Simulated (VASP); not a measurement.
**Rb2PtC2 (strained database structure): one PBE single-point calculation in two programs**

```xyz
5
Lattice="5.6764 0.0000 0.0000 -2.8382 4.9159 0.0000 0.0000 0.0000 5.5006" Properties=species:S:1:pos:R:3 pbc="T T T"
Rb    0.0000    3.2772    1.4536
Rb    2.8382    1.6386    4.0470
Pt    0.0000    0.0000    0.0000
C     0.0000    0.0000    3.3929
C     0.0000    0.0000    2.1076
```

The two codes use different PAW datasets and cutoffs. VASP's cell holds 36 valence electrons and the unnamed code's 44. The unnamed code's stress includes a Pulay correction; VASP's doesn't.

Cutoffs: 520 eV in VASP, 420 eV in the unnamed code. k meshes: 6×6×6 and 6×6×6.

|  | VASP | unnamed code |
| --- | --- | --- |
| gap between bands v and c | 1.33 eV | 1.33 eV |
| least direct gap | 1.35 eV | 1.35 eV |
| pressure | -4.5 GPa | -4.5 GPa |
| largest force | 0.61 eV/Å | 0.52 eV/Å |

Band v is the last that the valence electrons fill when counted band by band, and c is the next. Levels in eV from the top of v, the unnamed code:

| point | v−1 | v | c | c+1 |
| --- | --- | --- | --- | --- |
| Γ | -1.01 | -1.01 | 2.94 | 3.56 |
| M | -1.06 | -0.97 | 2.02 | 3.15 |
| K | -1.04 | -1.04 | 2.42 | 2.42 |
| A | 0.00 | 0.00 | 2.16 | 2.16 |
| L | -0.02 | -0.02 | 1.33 | 2.46 |
| H | -0.04 | -0.04 | 1.78 | 1.78 |

VASP:

```csv
point,v−1,v,c,c+1
Γ,-0.98,-0.98,2.95,3.57
M,-1.04,-0.95,2.03,3.15
K,-1.01,-1.01,2.42,2.42
A,0.00,0.00,2.17,2.17
L,-0.02,-0.02,1.33,2.47
H,-0.04,-0.04,1.79,1.79
```

Forces (eV/Å), VASP:

```
atom     Fx     Fy      Fz
  Rb  0.000  0.000  -0.014
  Rb  0.000  0.000   0.014
  Pt  0.000  0.000   0.000
   C  0.000  0.000   0.608
   C  0.000  0.000  -0.608
```

unnamed code:

```csv
atom,Fx,Fy,Fz
Rb,0.000,0.000,-0.012
Rb,0.000,0.000,0.012
Pt,0.000,0.000,0.000
C,0.000,0.000,0.522
C,0.000,0.000,-0.522
```

The PBE single point behind this (5 atoms in its input) needed 2.4 min on one MPI rank of Intel Xeon Platinum 8488C. Launch command: `mpirun -np 1 vasp_std`. The host was shared with other jobs, which can slow a run.
